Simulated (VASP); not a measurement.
Runs of VASP 6.6.1 on SrFeO3. The structure is cubic, space group Pm-3m (No. 221). The conventional cell has a = 3.829 Å, b = 3.829 Å, c = 3.829 Å, α = 90.00°, β = 90.00°, γ = 90.00°. Around Sr (site symmetry m-3m) lie 12 O at 2.71 Å. Around Fe (site symmetry m-3m) lie 6 O at 1.91 Å. O (site symmetry 4/mmm) has 2 Fe at 1.91 Å as nearest neighbours. The cell is a database's computed one.

| task | level | U | cell | k mesh | cutoff (eV) | smearing | gap on the mesh (eV) | pressure (GPa) | moment (μB) | relaxed volume (Å³/atom) |
| --- | --- | --- | --- | --- | --- | --- | --- | --- | --- | --- |
| relaxation of cell and atoms | r2SCAN+D3(BJ) | - | relaxed | 7 × 7 × 7 | 600 | gaussian 0.05 eV | none | 0.0 | 3.88 | 11.15 |
| single point | PBEsol+U | Fe d U = 4 eV | as given | 5 × 5 × 5 | 520 | fermi-dirac 0.05 eV | none | (b) | 4.05 | - |
| single point | PBEsol+U | Fe d U = 3 eV | as given | 5 × 5 × 5 | 520 | fermi-dirac 0.05 eV | none | (c) | 4.00 | - |
| relaxation of cell and atoms | MS2 | - | relaxed | 7 × 7 × 7 | 600 | gaussian 0.05 eV | none | 0.0 | (a) | 10.99 |
| single point | PBEsol+U | Fe d U = 8 eV | as given | 5 × 5 × 5 | 520 | fermi-dirac 0.05 eV | none | (d) | 4.97 | - |
| single point | PBEsol+U | Fe d U = 6 eV | as given | 5 × 5 × 5 | 520 | fermi-dirac 0.05 eV | none | 2.3 | 4.35 | - |
| single point | PBEsol | - | as given | 5 × 5 × 5 | 520 | fermi-dirac 0.05 eV | none | -6.0 | 3.10 | - |

Alike in all rows: potentials or basis VASP PAW PBE potentials, release 64 (Sr_sv, Fe, O); spin collinear, ferromagnetic start.

**Question.** Estimate the missing entries.

**Answer.** (a) 3.22; (b) 0.6; (c) -0.3; (d) 4.3.

Caveats: the PAW data sets were made with another functional, which shifts forces and pressure a little; a cell with one magnetic atom can't hold antiferromagnetic order, which such compounds often take; semilocal functionals often make such compounds metallic where correlation or magnetic order opens a gap, which also shifts bond lengths (some runs); pairwise dispersion overbinds metals, which lowers pressure and volume (some runs).

A k mesh can miss the band edges, and the runs leave out spin-orbit coupling on Sr.

A gap of «none» marks a metal or a gap under the smearing width.

Wall time of the runs with 5 atoms in the input: PBEsol single point, 17 s; PBEsol+U single point (4 runs), 17 to 28 s each; r2SCAN+D3(BJ) cell relaxation, 4.6 min; MS2 cell relaxation, 8.4 min. They ran on one MPI rank of Intel Xeon 6975P-C (Granite Rapids). Launch command: `mpirun -np 1 vasp_std > vasp.out`. Each time covers all that its run computed. The hosts were shared with other jobs, which can slow a run.
